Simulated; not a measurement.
# ZrIr: pressure and energy less free atoms against volume scale

All results are calculated. Periodic Kohn-Sham DFT of a crystal at fixed atoms, scaled to volume_scale times the given cell; pressure positive in compression, energy less spherical unpolarised free atoms, largest_vzz the field gradient of largest size among the nuclei.

The cell before it is scaled or strained (space group Pm-3m, No. 221):
```
CELL_PARAMETERS angstrom
3.31800 0.00000 0.00000
0.00000 3.31800 0.00000
0.00000 0.00000 3.31800
ATOMIC_POSITIONS crystal
Zr 0.50000 0.50000 0.50000
Ir 0.00000 0.00000 0.00000
```

Settings of every row: method all-electron LAPW; functional PBEsol; relativity scalar; k mesh 10x10x10; filling fermi-dirac; smearing width 0.05 eV; basis error target 0.25 meV/atom; nucleus gaussian.

Atom start moment: 0 on all atoms.

Limits: no spin-orbit coupling on heavy atoms.

| row | volume scale | V (Å³/atom) | pressure (GPa) | energy less free atoms (eV/atom) |
| --- | --- | --- | --- | --- |
| 1 | 0.94 | 17.168 | 3.449 | -9.7813 |
| 2 | 0.96 | 17.534 | ? | ? |
| 3 | 0.98 | 17.899 | -5.024 | -9.777 |
| 4 | 0.99 | 18.081 | -6.863 | -9.7702 |
| 5 | 1 | 18.264 | -8.603 | -9.7614 |
| 6 | 1.01 | 18.447 | -10.247 | -9.7506 |
| 7 | 1.02 | 18.629 | -11.801 | -9.738 |
| 8 | 1.04 | 18.995 | -14.66 | -9.7078 |
| 9 | 1.06 | 19.36 | -17.217 | -9.6714 |

Question: what pressure and energy less free atoms should row 2 give?

Worked fit of pressure. Take u = (V_r/V)^(2/3) − 1 with V_r = 18.355 Å³ an atom, which is twice the finite (Eulerian) strain; such expansions in the strain, on which the Birch-Murnaghan equation of state is built, carry the rest volume and the bulk modulus. The shown rows have u = 0.04558, 0.01691, 0.01008, 0.00332, -0.00333, -0.00983, -0.02259, -0.03491. Least squares give pressure = −9.4323 + 247.832 × u + 734.49 × u² + 629 × u³ GPa; a parabola predicts inner rows, each left out in turn, worse (root mean square 0.01 against 0.0056 GPa). The rows lie off it by 0.000, 0.004, -0.004, -0.002, 0.002, -0.003, 0.003, -0.001. The pressure vanishes at u = 0.0344, or V = 17.45 Å³ an atom, and there the bulk modulus at fixed shape and fractions is B = −V dP/dV = (2/3)(1 + u) dP/du = 207 GPa. The withheld row has u = 0.03098, so the fit gives −9.4323 + 247.832 × (0.03098) + 734.49 × (0.03098)² + 629 × (0.03098)³ = -1.031 GPa.

The calculation gave -1.02 GPa. The fit lies 0.011 GPa (1.1 % of the value, 0.053 % of the column's range) below it; its largest miss of a shown row is 0.004 GPa.

Worked fit of energy less free atoms. Take u = (V_r/V)^(2/3) − 1 with V_r = 18.355 Å³ an atom, which is twice the finite (Eulerian) strain; such expansions in the strain, on which the Birch-Murnaghan equation of state is built, carry the rest volume and the bulk modulus. The shown rows have u = 0.04558, 0.01691, 0.01008, 0.00332, -0.00333, -0.00983, -0.02259, -0.03491. Least squares give energy less free atoms = −9.75625 − 1.6221 × u + 23.312 × u² + 4.8 × u³ eV/atom; a parabola predicts inner rows, each left out in turn, worse (root mean square 8.2e-05 against 4.9e-05 eV/atom). The rows lie off it by 0.0000, 0.0000, 0.0000, 0.0000, 0.0000, 0.0001, 0.0000, 0.0000. Its lowest point lies at u = 0.0344, or V = 17.45 Å³ an atom, and the curvature there gives the bulk modulus at fixed shape and fractions, B = (4/9)(1 + u)² E″(u)/V = 208 GPa. The withheld row has u = 0.03098, so the fit gives −9.75625 − 1.6221 × (0.03098) + 23.312 × (0.03098)² + 4.8 × (0.03098)³ = -9.7840 eV/atom.

The calculation gave -9.7839 eV/atom. The fit lies 0.0001 eV/atom (0.089 % of the column's range) below it, one unit of the last digit.

Run times: 9 timed runs behind this (inputs of 2 atoms) took 22 to 47 s of wall time each (median 29 s), on one thread of Arm Neoverse V2 or Intel Xeon Platinum 8488C (Sapphire Rapids). Launch command: `dft run input.yaml --threads 1 --pin off --max-ram 3072MiB --backend cpu --events-out ev --progress --plain --runs-dir out`. The hosts were shared, and the program was a development build.
